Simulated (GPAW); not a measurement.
Crystal: PtS2.

```
CELL_PARAMETERS angstrom
3.54320 0.00000 0.00000
-1.77160 3.06850 0.00000
0.00000 0.00000 5.03880
ATOMIC_POSITIONS crystal
Pt 0.00000 0.00000 0.00000
S 0.66667 0.33333 0.77300
S 0.33333 0.66667 0.22700
```

- Program: GPAW 26.7.0
- Task: relaxation of cell and atoms
- Functional: PBE
- Dispersion: D3
- Potentials or basis: GPAW PAW data sets (gpaw-data 1.2.1)
- Cutoff: 600 eV
- Basis: pw
- k mesh: 6 × 6 × 4
- Occupations: fermi-dirac, width 0.05 eV
- Spin: no spin polarisation

At the start: pressure 9.3 GPa; volume 18.26 Å³/atom.

Question: How do energy, volume and symmetry change on relaxing?

Answer: Over 51 steps the energy falls by 52.6 meV/atom and the volume is 17.29 Å³/atom (-5.3 %); space group P-3m1 (No. 164, to 0.05 Å).

Step by step:
```tsv
step	energy change (eV)	largest force (eV/Å)	pressure (GPa)	volume (Å³)
1	0.0000	1.3301	9.31	54.78
3	-0.1187	0.4188	1.77	56.37
5	-0.1231	0.1506	-2.67	57.43
7	-0.1268	0.0814	-2.06	57.20
9	-0.1304	0.0266	-1.07	56.84
11	-0.1314	0.1368	0.00	56.41
13	-0.1315	0.1337	-0.01	56.41
15	-0.1317	0.1266	-0.06	56.41
17	-0.1320	0.1159	-0.13	56.40
19	-0.1323	0.1016	-0.22	56.40
21	-0.1328	0.0821	-0.34	56.38
23	-0.1334	0.0584	-0.47	56.35
25	-0.1342	0.0356	-0.57	56.26
27	-0.1355	0.0221	-0.57	56.10
29	-0.1372	0.0265	-0.40	55.83
31	-0.1396	0.0437	-0.12	55.45
33	-0.1430	0.0440	-0.04	55.01
35	-0.1475	0.0155	-0.30	54.53
37	-0.1526	0.0275	-0.27	53.78
39	-0.1571	0.0395	-0.05	52.71
41	-0.1560	0.0184	0.30	51.38
43	-0.1562	0.0233	0.18	51.44
45	-0.1566	0.0255	0.03	51.54
47	-0.1570	0.0134	0.00	51.64
49	-0.1573	0.0054	0.07	51.73
51	-0.1577	0.0033	0.02	51.88
```

Final structure:
```xyz
3
Lattice="3.6088 0.0000 0.0000 -1.8044 3.1253 0.0000 0.0000 0.0000 4.5994" Properties=species:S:1:pos:R:3 pbc="T T T"
Pt    0.0000    0.0000    0.0000
S     1.8044    1.0418    3.4028
S     0.0000    2.0835    1.1967
```

Caveat: the real-space grid changes only in steps as the cell moves; pairwise dispersion overbinds metals, which lowers pressure and volume.

The PBE+D3 cell relaxation behind this (3 atoms in its input) took 13 min on one thread of Arm Neoverse V2. The host was shared with other jobs.
